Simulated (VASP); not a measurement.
The system is MnCrAs.

```
As Mn Cr
1.0
     3.57799    0.00000    0.00000
     0.00000    3.57799    0.00000
     0.00000    0.00000    6.12627
As Mn Cr
2 2 2
Direct
  0.50000 0.00000 0.72806
  0.00000 0.50000 0.27194
  0.50000 0.50000 0.00000
  0.00000 0.00000 0.00000
  0.50000 0.00000 0.33471
  0.00000 0.50000 0.66529
```

The cell comes from a database or a generator and needn't be the stable form of this composition.

| Property | Result |
| --- | --- |
| Program | VASP 6.6.1 |
| Task | relaxation of cell and atoms |
| Functional | BLYP |
| Dispersion | D4 |
| Potentials or basis | VASP PAW PBE potentials, release 64 (As, Mn_pv, Cr_pv) |
| Cutoff | 600 eV |
| k mesh | 6 × 6 × 4 |
| Occupations | fermi-dirac, width 0.05 eV |
| Spin | collinear spin, ferromagnetic start |
| Starting moments | [0.0, 0.0, 4.0, 4.0, 3.0, 3.0] μB |

At the start: pressure -2.2 GPa; volume 13.07 Å³/atom.

Question: Where does the relaxation end?

Answer: Over 29 steps the energy falls by 9.3 meV/atom and the volume is 12.74 Å³/atom (-2.6 %); space group P4/nmm (No. 129, to 0.05 Å); moment 2.48 μB per cell.

Step by step:
| step | energy change (eV) | largest force (eV/Å) | pressure (GPa) | volume (Å³) |
| --- | --- | --- | --- | --- |
| 1 | 0.0000 | 0.2346 | -2.21 | 78.43 |
| 2 | -0.0056 | 0.1754 | 2.10 | 76.40 |
| 3 | -0.0103 | 0.1781 | 0.31 | 77.20 |
| 4 | -0.0134 | 0.1178 | 0.08 | 77.20 |
| 5 | -0.0143 | 0.1364 | -0.07 | 77.19 |
| 6 | -0.0162 | 0.0926 | -0.09 | 77.13 |
| 7 | -0.0184 | 0.0464 | -0.19 | 76.98 |
| 8 | -0.0179 | 0.1947 | -0.22 | 76.70 |
| 9 | -0.0189 | 0.0848 | -0.26 | 76.90 |
| 10 | -0.0195 | 0.0861 | -0.27 | 76.87 |
| 11 | -0.0213 | 0.0985 | -0.25 | 76.80 |
| 12 | -0.0255 | 0.1377 | -0.13 | 76.65 |
| 13 | -0.0308 | 0.0644 | 0.04 | 76.35 |
| 14 | -0.0339 | 0.2789 | 1.60 | 75.75 |
| 15 | -0.0358 | 0.0878 | 0.38 | 76.10 |
| 16 | -0.0367 | 0.1642 | 0.91 | 75.92 |
| 17 | -0.0406 | 0.2125 | 1.09 | 75.91 |
| 18 | -0.0421 | 0.2594 | 1.29 | 75.89 |
| 19 | -0.0469 | 0.2021 | 0.70 | 76.10 |
| 20 | -0.0525 | 0.1253 | -0.99 | 76.73 |
| 21 | -0.0525 | 0.1151 | -0.86 | 76.68 |
| 22 | -0.0543 | 0.1032 | -0.51 | 76.54 |
| 23 | -0.0555 | 0.0878 | 0.16 | 76.31 |
| 24 | -0.0555 | 0.0876 | 0.12 | 76.32 |
| 25 | -0.0558 | 0.0584 | 0.11 | 76.34 |
| 26 | -0.0560 | 0.0268 | 0.06 | 76.39 |
| 27 | -0.0561 | 0.0214 | -0.06 | 76.43 |
| 28 | -0.0561 | 0.0142 | -0.09 | 76.45 |
| 29 | -0.0561 | 0.0089 | -0.02 | 76.42 |

Final structure:
```
As Mn Cr
1.0
     3.59099    0.00000    0.00000
     0.00000    3.59099    0.00000
     0.00000    0.00000    5.92620
As Mn Cr
2 2 2
Direct
  0.50000 0.00000 0.71953
  0.00000 0.50000 0.28047
  0.50000 0.50000 0.00000
  0.00000 0.00000 0.00000
  0.50000 0.00000 0.31294
  0.00000 0.50000 0.68706
```

Caveat: the PAW data sets were made with another functional, which shifts forces and pressure a little; the moment fell far below its start of 4 μB, so a state of higher moment may lie lower in energy; only a ferromagnetic start was run, and an antiferromagnetic order may lie lower in energy; pairwise dispersion overbinds metals, which lowers pressure and volume.

Run time: the BLYP+D4 cell relaxation behind this (6 atoms in its input) took 62 min on one MPI rank of Intel Xeon 6975P-C (Granite Rapids). The command was `mpirun -np 1 vasp_std > vasp.out`. The host was shared with other jobs.
